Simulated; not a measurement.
# Bands of YMn2Si2

```
Y Mn Si
1.0
    -1.96200    1.96200    5.22850
     1.96200   -1.96200    5.22850
     1.96200    1.96200   -5.22850
Y Mn Si
1 2 2
Direct
  0.00000 0.00000 0.00000
  0.75000 0.25000 0.50000
  0.25000 0.75000 0.50000
  0.37500 0.37500 0.00000
  0.62500 0.62500 0.00000
```

Atoms are numbered in the order listed.

The geometry is COD entry 1539059, unchecked; take it as a test cell. Its inner coordinates are ideal values, not refined ones.

Other magnetic orders may lie lower; this is the state that the run reached.

Level of theory: DFT, PBE, all-electron LAPW, scalar-relativistic.

Settings: a Γ-centred 8×8×10 k mesh, Fermi–Dirac smearing of 0.03 eV, basis error target 1 meV/atom, spin-polarised from start moments Mn2 4, Mn3 4 μB, ending with a cell moment of 3.57 μB; this mesh doesn't keep the crystal's whole symmetry, which leaves small spurious terms.

Points in fractions of the reciprocal vectors of this cell: Γ (0, 0, 0), X (0, 0, 0.5), P (0.25, 0.25, 0.25), N (0, 0.5, 0), M (0.5, 0.5, -0.5), S (0.285, 0.715, -0.285), S0 (-0.285, 0.285, 0.285). The path joins them by straight lines in the order Γ–X–P–N–Γ–M–S–S0–Γ; legs that retrace an earlier one aren't tabulated. Energies are in eV from the Fermi level.

**Question.** Metal or insulator at this level of theory?

**Answer.** No gap opens: metallic or semimetallic.

**Question.** Tabulate bands 40 to 47 of the spin-up channel, counted from the lowest band of the run, along the path.

**Answer.** 
```json
{"k (1/Å)": "0.00", "point": "Γ", "band 40": "-1.06", "band 41": "-0.68", "band 42": "-0.36", "band 43": "-0.36", "band 44": "-0.26", "band 45": "0.75", "band 46": "2.51", "band 47": "2.51"}
{"k (1/Å)": "0.28", "point": "", "band 40": "-1.10", "band 41": "-0.83", "band 42": "-0.59", "band 43": "-0.48", "band 44": "-0.34", "band 45": "0.93", "band 46": "1.07", "band 47": "3.05"}
{"k (1/Å)": "0.57", "point": "", "band 40": "-1.29", "band 41": "-1.11", "band 42": "-0.84", "band 43": "-0.80", "band 44": "-0.45", "band 45": "0.54", "band 46": "1.06", "band 47": "4.04"}
{"k (1/Å)": "0.85", "point": "", "band 40": "-1.68", "band 41": "-1.24", "band 42": "-1.18", "band 43": "-0.81", "band 44": "-0.61", "band 45": "0.88", "band 46": "1.09", "band 47": "3.31"}
{"k (1/Å)": "1.13", "point": "X", "band 40": "-1.84", "band 41": "-1.18", "band 42": "-1.16", "band 43": "-0.79", "band 44": "-0.78", "band 45": "0.94", "band 46": "1.09", "band 47": "2.68"}
{"k (1/Å)": "1.21", "point": "", "band 40": "-1.84", "band 41": "-1.18", "band 42": "-1.16", "band 43": "-0.79", "band 44": "-0.78", "band 45": "0.95", "band 46": "1.09", "band 47": "2.62"}
{"k (1/Å)": "1.28", "point": "", "band 40": "-1.85", "band 41": "-1.18", "band 42": "-1.16", "band 43": "-0.79", "band 44": "-0.78", "band 45": "0.97", "band 46": "1.08", "band 47": "2.50"}
{"k (1/Å)": "1.36", "point": "", "band 40": "-1.87", "band 41": "-1.18", "band 42": "-1.17", "band 43": "-0.79", "band 44": "-0.78", "band 45": "1.00", "band 46": "1.05", "band 47": "2.39"}
{"k (1/Å)": "1.43", "point": "P", "band 40": "-1.89", "band 41": "-1.17", "band 42": "-1.17", "band 43": "-0.79", "band 44": "-0.78", "band 45": "1.03", "band 46": "1.03", "band 47": "2.35"}
{"k (1/Å)": "1.63", "point": "", "band 40": "-1.78", "band 41": "-1.21", "band 42": "-1.12", "band 43": "-0.74", "band 44": "-0.60", "band 45": "1.07", "band 46": "1.09", "band 47": "2.41"}
{"k (1/Å)": "1.83", "point": "", "band 40": "-1.61", "band 41": "-1.19", "band 42": "-1.12", "band 43": "-0.75", "band 44": "-0.19", "band 45": "1.28", "band 46": "1.31", "band 47": "2.30"}
{"k (1/Å)": "2.03", "point": "", "band 40": "-1.33", "band 41": "-1.28", "band 42": "-1.24", "band 43": "-0.86", "band 44": "0.21", "band 45": "1.51", "band 46": "1.53", "band 47": "2.65"}
{"k (1/Å)": "2.23", "point": "N", "band 40": "-1.45", "band 41": "-1.44", "band 42": "-1.15", "band 43": "-0.93", "band 44": "0.36", "band 45": "1.52", "band 46": "1.69", "band 47": "2.99"}
{"k (1/Å)": "2.45", "point": "", "band 40": "-1.28", "band 41": "-1.13", "band 42": "-1.08", "band 43": "-0.86", "band 44": "0.50", "band 45": "0.55", "band 46": "2.27", "band 47": "2.75"}
{"k (1/Å)": "2.66", "point": "", "band 40": "-0.99", "band 41": "-0.92", "band 42": "-0.77", "band 43": "-0.66", "band 44": "-0.11", "band 45": "0.88", "band 46": "1.57", "band 47": "2.56"}
{"k (1/Å)": "2.87", "point": "", "band 40": "-1.04", "band 41": "-0.75", "band 42": "-0.48", "band 43": "-0.43", "band 44": "-0.23", "band 45": "0.90", "band 46": "1.79", "band 47": "2.33"}
{"k (1/Å)": "3.09", "point": "Γ", "band 40": "-1.06", "band 41": "-0.68", "band 42": "-0.36", "band 43": "-0.36", "band 44": "-0.26", "band 45": "0.75", "band 46": "2.51", "band 47": "2.51"}
{"k (1/Å)": "3.24", "point": "", "band 40": "-1.04", "band 41": "-0.65", "band 42": "-0.30", "band 43": "-0.30", "band 44": "0.05", "band 45": "0.75", "band 46": "2.60", "band 47": "2.60"}
{"k (1/Å)": "3.39", "point": "", "band 40": "-0.82", "band 41": "-0.64", "band 42": "-0.17", "band 43": "-0.17", "band 44": "0.59", "band 45": "0.75", "band 46": "2.80", "band 47": "2.81"}
{"k (1/Å)": "3.54", "point": "", "band 40": "-0.64", "band 41": "-0.47", "band 42": "-0.02", "band 43": "-0.02", "band 44": "0.75", "band 45": "1.04", "band 46": "2.98", "band 47": "2.98"}
{"k (1/Å)": "3.69", "point": "M", "band 40": "-0.64", "band 41": "-0.26", "band 42": "0.04", "band 43": "0.04", "band 44": "0.75", "band 45": "1.22", "band 46": "3.03", "band 47": "3.03"}
{"k (1/Å)": "3.86", "point": "", "band 40": "-0.70", "band 41": "-0.67", "band 42": "-0.14", "band 43": "0.35", "band 44": "0.86", "band 45": "1.41", "band 46": "2.49", "band 47": "3.00"}
{"k (1/Å)": "4.03", "point": "", "band 40": "-1.01", "band 41": "-0.89", "band 42": "-0.46", "band 43": "0.74", "band 44": "0.81", "band 45": "1.68", "band 46": "1.71", "band 47": "2.79"}
{"k (1/Å)": "4.21", "point": "", "band 40": "-1.15", "band 41": "-1.14", "band 42": "-0.81", "band 43": "0.59", "band 44": "0.82", "band 45": "0.94", "band 46": "1.62", "band 47": "3.07"}
{"k (1/Å)": "4.38", "point": "S", "band 40": "-1.36", "band 41": "-1.36", "band 42": "-1.19", "band 43": "0.26", "band 44": "0.32", "band 45": "0.43", "band 46": "2.24", "band 47": "2.99"}
{"k (1/Å)": "4.54", "point": "", "band 40": "-1.42", "band 41": "-1.33", "band 42": "-1.33", "band 43": "-0.51", "band 44": "0.39", "band 45": "0.93", "band 46": "2.14", "band 47": "2.93"}
{"k (1/Å)": "4.70", "point": "", "band 40": "-1.45", "band 41": "-1.44", "band 42": "-1.15", "band 43": "-0.93", "band 44": "0.36", "band 45": "1.52", "band 46": "1.69", "band 47": "2.99"}
{"k (1/Å)": "4.86", "point": "", "band 40": "-1.42", "band 41": "-1.33", "band 42": "-1.33", "band 43": "-0.51", "band 44": "0.39", "band 45": "0.93", "band 46": "2.14", "band 47": "2.93"}
{"k (1/Å)": "5.02", "point": "S0", "band 40": "-1.36", "band 41": "-1.36", "band 42": "-1.19", "band 43": "0.26", "band 44": "0.32", "band 45": "0.43", "band 46": "2.24", "band 47": "2.99"}
{"k (1/Å)": "5.25", "point": "", "band 40": "-1.39", "band 41": "-1.38", "band 42": "-1.28", "band 43": "-0.31", "band 44": "-0.21", "band 45": "0.46", "band 46": "2.16", "band 47": "3.22"}
{"k (1/Å)": "5.48", "point": "", "band 40": "-1.07", "band 41": "-1.03", "band 42": "-0.91", "band 43": "-0.63", "band 44": "-0.41", "band 45": "0.85", "band 46": "1.43", "band 47": "2.73"}
{"k (1/Å)": "5.70", "point": "", "band 40": "-1.08", "band 41": "-0.79", "band 42": "-0.53", "band 43": "-0.46", "band 44": "-0.33", "band 45": "0.94", "band 46": "1.64", "band 47": "2.29"}
{"k (1/Å)": "5.93", "point": "Γ", "band 40": "-1.06", "band 41": "-0.68", "band 42": "-0.36", "band 43": "-0.36", "band 44": "-0.26", "band 45": "0.75", "band 46": "2.51", "band 47": "2.51"}
```

Cost: the run behind this (5 atoms in its input) took 6.4 min of wall time on 2 threads (processor not recorded). The program was a development build.
